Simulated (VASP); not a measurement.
# BaO2 (I4/mmm) in VASP: settings compared, part 2 of 3

VASP 6.6.1.

**3. Relaxation of cell and atoms, optB88-vdW**

Input file INCAR:

```
PREC     = Accurate       # precision mode
ENCUT    = 600            # plane-wave cutoff, eV
EDIFF    = 1E-6           # SCF threshold, eV
ISMEAR   = -1             # smearing method
SIGMA    = 0.05           # smearing width, eV
LREAL    = False          # projectors in reciprocal space
LASPH    = True           # aspherical terms in the spheres
NELM     = 100            # most SCF steps
ALGO     = Normal         # electronic algorithm
ISIF     = 3              # what is computed and relaxed
LWAVE    = False          # write WAVECAR
LCHARG   = False          # write CHGCAR
GGA      = BO             # functional
LUSE_VDW = True         
AGGAC    = 0.0          
PARAM1   = 0.1833333333 
PARAM2   = 0.22         
IBRION   = 2              # ionic algorithm
NSW      = 60             # ionic steps
EDIFFG   = -0.01          # ionic threshold
```

Input file KPOINTS:

```
regular mesh
0
Gamma
  10 10 10
```

Input file POSCAR:

```
BaO2
1.0
   -1.9008000000      1.9008000000      3.3893000000
    1.9008000000     -1.9008000000      3.3893000000
    1.9008000000      1.9008000000     -3.3893000000
Ba O
1 2
Direct
    0.0000000000      0.0000000000      0.0000000000
    0.6093000000      0.6093000000      0.0000000000
    0.3907000000      0.3907000000      0.0000000000
```

Potentials or basis: VASP PAW PBE potentials, release 64 (Ba_sv, O).

Launch:

```console
$ cat potpaw_PBE.64/Ba_sv/POTCAR potpaw_PBE.64/O/POTCAR > POTCAR
$ mpirun -np 1 vasp_std > vasp.out
```

OUTCAR:

```text
PREC = Accurate
   ENCUT = 600
   EDIFF = 1E-6
   ISMEAR = -1
   LREAL = False
   LASPH = True
   NELM = 100
   ISIF = 3
   GGA = BO
   IBRION = 2
   NSW = 60
   EDIFFG = -0.01

 ion  position               nearest neighbor table
   1  0.000  0.000  0.000-   2 2.65   3 2.65   2 2.79   2 2.79   2 2.79   3 2.79   3 2.79   3 2.79
                             2 2.79   3 2.79
   2  0.609  0.609  0.000-   3 1.48   1 2.65   1 2.79   1 2.79   1 2.79   1 2.79
   3  0.391  0.391  0.000-   2 1.48   1 2.65   1 2.79   1 2.79   1 2.79   1 2.79

  LATTYP: Found a body centered tetragonal cell.
 ALAT       =     3.8016000000
 C/A-ratio  =     1.7830913300

  Lattice vectors:

 A1 = (  -1.9008000000,   1.9008000000,   3.3893000000)
 A2 = (   1.9008000000,  -1.9008000000,   3.3893000000)
 A3 = (   1.9008000000,   1.9008000000,  -3.3893000000)

[... 270 lines left out ...]
      3     -12.2651      2.00000
      4      -8.8905      2.00000
      5      -8.8383      2.00000
      6      -8.8383      2.00000
      7      -3.8886      2.00000
      8      -1.1008      2.00000
      9      -1.1008      2.00000
     10       0.8935      2.00000
     11       0.8935      2.00000
     12       5.5386      0.00000
     13       6.6287      0.00000
     14       6.8459      0.00000
[... 648 lines left out ...]
--------------------------------------- Ionic step        9  -------------------------------------------

 number of electron      22.0000001 magnetization

 Free energy of the ion-electron system (eV)
  ---------------------------------------------------
  ext. energy  EPLUGINS =         0.00000000
  ---------------------------------------------------
  free energy    TOTEN  =       -12.42135959 eV

  energy without entropy =      -12.42135959  energy(sigma->0) =      -12.42135959

 E-fermi :   3.0680     XC(G=0):  -9.9462

 val. band max:        1.9662234265   @ k =   0.5000   0.5000   0.5000
 cond. band min:       4.3588090713   @ k =   0.5000   0.5000   0.5000
 fundamental gap:      2.3925856448
 Fermi energy:         3.0680283736

 k-point     1 :       0.0000    0.0000    0.0000
  band No.  band energies     occupation
      1     -24.2815      2.00000
      2     -18.0953      2.00000
      3     -12.2603      2.00000
      4      -9.0371      2.00000
      5      -8.9841      2.00000
      6      -8.9841      2.00000
      7      -3.9368      2.00000
      8      -1.2199      2.00000
      9      -1.2199      2.00000
     10       0.9017      2.00000
     11       0.9017      2.00000
     12       5.4238      0.00000
     13       6.6903      0.00000
     14       6.6908      0.00000
[... 449 lines left out ...]
  energy  without entropy=      -12.4213595858  energy(sigma->0) =      -12.42135959

Total vdW correction in eV:      3.8604078

 reached required accuracy - stopping structural energy minimisation
```

OSZICAR:

```text
N       E                     dE             d eps       ncg     rms          rms(c)
DAV:   1     0.149732569756E+03    0.14973E+03   -0.13109E+04  3060   0.156E+03
DAV:   2    -0.745054974372E+01   -0.15718E+03   -0.15322E+03  4010   0.287E+02
[... 67 lines left out ...]
   8 F= -.12421357E+02 E0= -.12421357E+02  d E =-.122370E-03
       N       E                     dE             d eps       ncg     rms          rms(c)
DAV:   1    -0.124213733089E+02   -0.15850E-04   -0.79390E-04  3088   0.239E-01    0.194E-02
DAV:   2    -0.124213639864E+02    0.93225E-05   -0.12181E-05  4348   0.285E-02    0.111E-02
DAV:   3    -0.124213595853E+02    0.44011E-05   -0.86705E-06  3942   0.219E-02    0.168E-03
DAV:   4    -0.124213595858E+02   -0.51591E-09   -0.22378E-07  1838   0.429E-03
   9 F= -.12421360E+02 E0= -.12421360E+02  d E =-.124719E-03
```

CONTCAR:

```text
BaO2
   1.00000000000000
    -1.9191558946153500    1.9191558946153500    3.4614582159010534
     1.9191558946153500   -1.9191558946153500    3.4614582159010534
     1.9191558946153500    1.9191558946153500   -3.4614582159010534
  Ba              O
     1     2
Direct
     0.0000000000000000    0.0000000000000000    0.0000000000000000
     0.6094862562467098    0.6094862562467098    0.0000000000000000
     0.3905137437532901    0.3905137437532901    0.0000000000000000

  0.00000000E+00  0.00000000E+00  0.00000000E+00
  0.00000000E+00  0.00000000E+00  0.00000000E+00
  0.00000000E+00  0.00000000E+00  0.00000000E+00
```

Run time: 7.3 min. Hardware: 1 thread of Intel Xeon 6975P-C (Granite Rapids), shared host; peak memory 0.54 GiB.

What came out:

```yaml
Free_energy: -12.4214 eV
Relaxed_volume: 17.00 Å³/atom
Relaxed_cell: a = 4.399 Å, b = 4.399 Å, c = 4.399 Å, α = 128.26°, β = 128.26°, γ = 76.20°
Space_group_after_relaxing_to_0.05_Å: I4/mmm (No. 139)
Energy_gained_by_relaxing: 10.0 meV/atom
Ionic_steps: 9
Pressure_after_relaxing: 0.1 GPa
Largest_force_after_relaxing: 0.008 eV/Å
Band_gap_on_the_k_mesh: 2.39 eV, direct
```

Forces in eV/Å, atoms in the order of the input:
```
Ba   0.000  0.000  0.000
O    0.000  0.000 -0.008
O    0.000  0.000  0.008
```

Step by step:
| step | energy change (eV) | largest force (eV/Å) | pressure (GPa) | volume (Å³) |
| --- | --- | --- | --- | --- |
| 1 | 0.0000 | 0.6124 | 4.10 | 48.98 |
| 2 | 0.0226 | 1.2825 | -2.80 | 52.00 |
| 3 | -0.0243 | 0.2982 | 0.95 | 50.19 |
| 4 | -0.0296 | 0.0276 | -0.22 | 51.15 |
| 5 | -0.0297 | 0.0474 | -0.14 | 51.08 |
| 6 | -0.0299 | 0.0220 | 0.10 | 51.00 |
| 7 | -0.0299 | 0.0333 | 0.12 | 50.98 |
| 8 | -0.0301 | 0.0142 | 0.06 | 51.00 |
| 9 | -0.0301 | 0.0078 | 0.06 | 51.00 |

Final structure:
```
CELL_PARAMETERS angstrom
-1.91916 1.91916 3.46146
1.91916 -1.91916 3.46146
1.91916 1.91916 -3.46146
ATOMIC_POSITIONS crystal
Ba 0.00000 0.00000 0.00000
O 0.60949 0.60949 0.00000
O 0.39051 0.39051 0.00000
```

Levels at points of the mesh, in eV from the valence-band top:
| k point | band 7 | band 8 | band 9 | band 10 | band 11 | band 12 | band 13 | band 14 | band 15 |
| --- | --- | --- | --- | --- | --- | --- | --- | --- | --- |
| (0.00, 0.00, 0.00) | -5.90 | -3.19 | -3.19 | -1.06 | -1.06 | 3.46 | 4.72 | 4.72 | 7.18 |
| (0.50, 0.00, 0.00) | -4.68 | -4.39 | -4.21 | -0.42 | -0.29 | 2.93 | 5.04 | 6.01 | 7.20 |
| (0.50, 0.50, 0.00) | -5.33 | -3.02 | -2.88 | -2.11 | -0.24 | 4.45 | 6.32 | 6.66 | 7.86 |
| (0.50, 0.50, 0.50) | -4.95 | -3.22 | -3.22 | 0.00 | 0.00 | 2.39 | 3.96 | 5.95 | 8.07 |

Caveat: the PAW data sets were made with another functional, which shifts forces and pressure a little; spin-orbit coupling is left out, which moves the levels of the heavy elements. A k mesh can miss the band edges.

**4. Relaxation of cell and atoms, vdW-DF-cx**

Input file INCAR:

```
SYSTEM = BaO2
PREC     = Accurate       ! precision mode
ENCUT    = 600            ! plane-wave cutoff, eV
EDIFF    = 1E-7           ! SCF threshold, eV
ISMEAR   = -1             ! smearing method
SIGMA    = 0.05           ! smearing width, eV
LREAL    = .FALSE.        ! projectors in reciprocal space
LASPH    = .TRUE.         ! aspherical terms in the spheres
NELM     = 100            ! most SCF steps
ALGO     = Normal         ! electronic algorithm
ISIF     = 3              ! what is computed and relaxed
LWAVE    = .FALSE.        ! write WAVECAR
LCHARG   = .FALSE.        ! write CHGCAR
GGA      = CX             ! functional
LUSE_VDW = .TRUE.       
AGGAC    = 0.0          
IBRION   = 2              ! ionic algorithm
NSW      = 40             ! ionic steps
EDIFFG   = -0.01          ! ionic threshold
```

Input file KPOINTS:

```
regular mesh
0
G
  10 10 10
  0 0 0
```

POSCAR is that of step 3.

Potentials or basis: VASP PAW PBE potentials, release 64 (Ba_sv, O).

Launch:

```console
$ cat potpaw_PBE.64/Ba_sv/POTCAR potpaw_PBE.64/O/POTCAR > POTCAR
$ mpirun -np 1 vasp_std > vasp.out
```

OUTCAR:

```text
SYSTEM = BaO2
   PREC = Accurate
   ENCUT = 600
   EDIFF = 1E-7
   ISMEAR = -1
   LREAL = .FALSE.
   LASPH = .TRUE.
   NELM = 100
   ISIF = 3
   GGA = CX
   IBRION = 2
   NSW = 40
   EDIFFG = -0.01

 ion  position               nearest neighbor table
   1  0.000  0.000  0.000-   2 2.65   3 2.65   2 2.79   2 2.79   2 2.79   3 2.79   3 2.79   3 2.79
                             2 2.79   3 2.79
   2  0.609  0.609  0.000-   3 1.48   1 2.65   1 2.79   1 2.79   1 2.79   1 2.79
   3  0.391  0.391  0.000-   2 1.48   1 2.65   1 2.79   1 2.79   1 2.79   1 2.79

  LATTYP: Found a body centered tetragonal cell.
 ALAT       =     3.8016000000
 C/A-ratio  =     1.7830913300

  Lattice vectors:

 A1 = (  -1.9008000000,   1.9008000000,   3.3893000000)
 A2 = (   1.9008000000,  -1.9008000000,   3.3893000000)
 A3 = (   1.9008000000,   1.9008000000,  -3.3893000000)

Analysis of symmetry for initial positions (statically):
=====================================================================
 Subroutine PRICEL returns:
 Original cell was already a primitive cell.

 Routine SETGRP: Setting up the symmetry group for a
 body centered tetragonal supercell.

 Subroutine GETGRP returns: Found 16 space group operations
 (whereof 16 operations were pure point group operations)
 out of a pool of 16 trial point group operations.

The static configuration has the point symmetry D_4h.
[... 477 lines left out ...]

 number of electron      21.9999999 magnetization

 Free energy of the ion-electron system (eV)
  ---------------------------------------------------
  ext. energy  EPLUGINS =         0.00000000
  ---------------------------------------------------
  free energy    TOTEN  =       -12.40633781 eV

  energy without entropy =      -12.40633781  energy(sigma->0) =      -12.40633781

 E-fermi :   3.3446     XC(G=0): -10.0498

 val. band max:        2.2508184589   @ k =   0.5000   0.5000   0.5000
 cond. band min:       4.4828167666   @ k =   0.5000   0.5000   0.5000
 fundamental gap:      2.2319983077
 Fermi energy:         3.3445799115

 k-point     1 :       0.0000    0.0000    0.0000
  band No.  band energies     occupation
      1     -23.9892      2.00000
      2     -18.1088      2.00000
      3     -11.9866      2.00000
      4      -8.7181      2.00000
      5      -8.6833      2.00000
      6      -8.6833      2.00000
      7      -3.8824      2.00000
      8      -1.0796      2.00000
      9      -1.0796      2.00000
     10       1.1238      2.00000
     11       1.1238      2.00000
     12       5.5937      0.00000
     13       6.9625      0.00000
     14       7.1934      0.00000
[... 401 lines left out ...]
      2     -18.4031      2.00000
      3     -12.3196      2.00000
      4      -9.6355      2.00000
      5      -9.1562      2.00000
      6      -8.7892      2.00000
      7      -2.7542      2.00000
      8      -1.6203      2.00000
      9      -1.0554      2.00000
     10       1.0434      2.00000
     11       1.7406      2.00000
     12       5.9008      0.00000
     13       8.1980      0.00000
     14       9.0060      0.00000
     15       9.7175      0.00000

 [... further k-points ...]

------------------------ aborting loop because EDIFF is reached ----------------------------------------

  FORCE on cell =-STRESS in cart. coord.  units (eV):
  Direction    XX          YY          ZZ          XY          YZ          ZX
  --------------------------------------------------------------------------------------
  -------------------------------------------------------------------------------------
  Total        0.0048105      0.0048105      0.0048145      0.0000000     -0.0000000      0.0000000
  in kB        0.1548152      0.1548152      0.1549449      0.0000000     -0.0000000      0.0000000
  external PRESSURE =       0.1548585 kB  Pullay stress =       0.0000000 kB
[... 22 lines left out ...]
  energy  without entropy=      -12.4063378119  energy(sigma->0) =      -12.40633781

Total vdW correction in eV:      3.7950970

 reached required accuracy - stopping structural energy minimisation
```

OSZICAR:

```text
N       E                     dE             d eps       ncg     rms          rms(c)
DAV:   1     0.148197079080E+03    0.14820E+03   -0.13054E+04  3060   0.155E+03
DAV:   2    -0.718835155026E+01   -0.15539E+03   -0.15143E+03  4034   0.285E+02
DAV:   3    -0.138194046854E+02   -0.66311E+01   -0.66181E+01  4273   0.668E+01
DAV:   4    -0.139072733755E+02   -0.87869E-01   -0.87847E-01  3791   0.691E+00
[... 77 lines left out ...]
DAV:   1    -0.124063992984E+02   -0.95638E-04   -0.50803E-03  3060   0.618E-01    0.410E-02
DAV:   2    -0.124063589897E+02    0.40309E-04   -0.86189E-05  4362   0.806E-02    0.241E-02
DAV:   3    -0.124063376453E+02    0.21344E-04   -0.44311E-05  3963   0.506E-02    0.371E-03
DAV:   4    -0.124063377405E+02   -0.95262E-07   -0.13181E-06  3706   0.968E-03    0.185E-03
DAV:   5    -0.124063378119E+02   -0.71379E-07   -0.97288E-08  2685   0.305E-03
   9 F= -.12406338E+02 E0= -.12406338E+02  d E =-.139448E-04
```

CONTCAR:

```text
BaO2
   1.00000000000000
    -1.9044010957183015    1.9044010957183015    3.4316750847266762
     1.9044010957183015   -1.9044010957183015    3.4316750847266762
     1.9044010957183015    1.9044010957183015   -3.4316750847266762
  Ba              O
     1     2
Direct
     0.0000000000000000    0.0000000000000000    0.0000000000000000
     0.6092216325458558    0.6092216325458558    0.0000000000000000
     0.3907783674541442    0.3907783674541442    0.0000000000000000

  0.00000000E+00  0.00000000E+00  0.00000000E+00
  0.00000000E+00  0.00000000E+00  0.00000000E+00
  0.00000000E+00  0.00000000E+00  0.00000000E+00
```

Wall time 8.4 min (1 thread of Intel Xeon 6975P-C (Granite Rapids), shared host); peak memory 0.53 GiB.

What came out:

```yaml
Free_energy: -12.4063 eV
Relaxed_volume: 16.59 Å³/atom
Relaxed_cell: a = 4.362 Å, b = 4.362 Å, c = 4.362 Å, α = 128.23°, β = 128.23°, γ = 76.25°
Space_group_after_relaxing_to_0.05_Å: I4/mmm (No. 139)
Energy_gained_by_relaxing: 2.2 meV/atom
Ionic_steps: 9
Pressure_after_relaxing: 0.0 GPa
Band_gap_on_the_k_mesh: 2.23 eV, direct
```

Forces on the atoms (eV/Å):
```
Ba   0.000  0.000  0.000
O    0.000  0.000 -0.002
O    0.000  0.000  0.002
```

The path:
| step | energy change (eV) | largest force (eV/Å) | pressure (GPa) | volume (Å³) |
| --- | --- | --- | --- | --- |
| 1 | 0.0000 | 0.3169 | 1.66 | 48.98 |
| 2 | 0.0089 | 0.7764 | -1.52 | 50.19 |
| 3 | -0.0052 | 0.1295 | 0.40 | 49.43 |
| 4 | -0.0064 | 0.0358 | -0.04 | 49.78 |
| 5 | -0.0064 | 0.0153 | -0.14 | 49.86 |
| 6 | -0.0066 | 0.0097 | -0.01 | 49.80 |
| 7 | -0.0066 | 0.0199 | 0.05 | 49.78 |
| 8 | -0.0066 | 0.0364 | -0.04 | 49.79 |
| 9 | -0.0066 | 0.0022 | 0.02 | 49.78 |

Final structure:
```xyz
3
Lattice="-1.9044 1.9044 3.4317 1.9044 -1.9044 3.4317 1.9044 1.9044 -3.4317" Properties=species:S:1:pos:R:3 pbc="T T T"
Ba    0.0000    0.0000    0.0000
O     0.0000    0.0000    4.1813
O     0.0000    0.0000    2.6820
```

Levels at points of the mesh, in eV from the valence-band top:
```
           k point  band 8  band 9  band 10  band 11  band 12  band 13  band 14  band 15
(0.00, 0.00, 0.00)   -3.33   -3.33    -1.13    -1.13     3.34     4.71     4.94     7.19
(0.50, 0.00, 0.00)   -4.60   -4.44    -0.43    -0.31     3.01     5.01     6.02     7.22
(0.50, 0.50, 0.00)   -3.09   -2.98    -2.23    -0.26     4.66     6.37     6.65     7.94
(0.50, 0.50, 0.50)   -3.34   -3.34     0.00     0.00     2.23     4.14     5.96     8.06
```

Caveat: the PAW data sets were made with another functional, which shifts forces and pressure a little; spin-orbit coupling is left out, which moves the levels of the heavy elements. Zero-point motion and thermal expansion aren't in these numbers.

**5. Relaxation of cell and atoms, rev-vdW-DF2**

Input file INCAR:

```
SYSTEM = BaO2
PREC = Accurate
ENCUT = 600
EDIFF = 1E-6
ISMEAR = -1
SIGMA = 0.05
LREAL = .False.
LASPH = .True.
NELM = 80
ALGO = Fast
ISIF = 3
LWAVE = .False.
LCHARG = .False.
GGA = MK
LUSE_VDW = .True.
AGGAC = 0.0
PARAM1 = 0.1234
PARAM2 = 0.711357
ZAB_VDW = -1.8867
IBRION = 2
NSW = 40
EDIFFG = -0.005
```

Input file KPOINTS:

```
regular mesh
0
Gamma
  10 10 10
  0 0 0
```

POSCAR is that of step 4.

Launch:

```console
$ cat potpaw_PBE.64/Ba_sv/POTCAR potpaw_PBE.64/O/POTCAR > POTCAR
$ mpirun -np 1 vasp_std > vasp.out
```

It took 8.8 min on 1 thread of Intel Xeon 6975P-C (Granite Rapids), shared host; peak memory 0.54 GiB.

It converged, with:

- Free energy: -13.0566 eV
- Relaxed volume: 16.85 Å³/atom
- Relaxed cell: a = 4.383 Å, b = 4.383 Å, c = 4.383 Å, α = 128.20°, β = 128.20°, γ = 76.30°
- Space group after relaxing (to 0.05 Å): I4/mmm (No. 139)
- Energy gained by relaxing: 5.6 meV/atom
- Ionic steps: 10
- Pressure after relaxing: 0.0 GPa
- Largest force after relaxing: 0.005 eV/Å
- Band gap on the k mesh: 2.24 eV, direct

Forces in eV/Å, atoms in the order of the input:
```
Ba   0.000  0.000  0.000
O    0.000  0.000 -0.005
O    0.000  0.000  0.005
```

Step by step:
```tsv
step	energy change (eV)	largest force (eV/Å)	pressure (GPa)	volume (Å³)
1	0.0000	0.4076	3.02	48.98
2	0.0108	0.9887	-2.04	51.19
3	-0.0130	0.2453	0.74	49.89
4	-0.0164	0.0130	-0.17	50.66
5	-0.0164	0.0314	-0.10	50.60
6	-0.0167	0.0095	0.06	50.55
7	-0.0167	0.0289	0.11	50.52
8	-0.0167	0.0365	-0.02	50.56
9	-0.0167	0.0059	0.03	50.54
10	-0.0167	0.0047	0.03	50.54
```

Final structure:
```
Ba O
1.0
    -1.91456    1.91456    3.44702
     1.91456   -1.91456    3.44702
     1.91456    1.91456   -3.44702
Ba O
1 2
Direct
  0.00000 0.00000 0.00000
  0.60917 0.60917 0.00000
  0.39083 0.39083 0.00000
```

Levels at points of the mesh, in eV from the valence-band top:
```
           k point  band 8  band 9  band 10  band 11  band 12  band 13  band 14  band 15
(0.00, 0.00, 0.00)   -3.29   -3.29    -1.10    -1.10     3.34     4.62     4.84     7.12
(0.50, 0.00, 0.00)   -4.52   -4.35    -0.44    -0.30     2.96     4.97     5.96     7.16
(0.50, 0.50, 0.00)   -3.09   -2.97    -2.18    -0.25     4.56     6.28     6.60     7.86
(0.50, 0.50, 0.50)   -3.31   -3.31     0.00     0.00     2.24     4.04     5.88     8.02
```

Caveat: the PAW data sets were made with another functional, which shifts forces and pressure a little; spin-orbit coupling is left out, which moves the levels of the heavy elements. A k mesh can miss the band edges.

(Continued in part 3 of 3.)
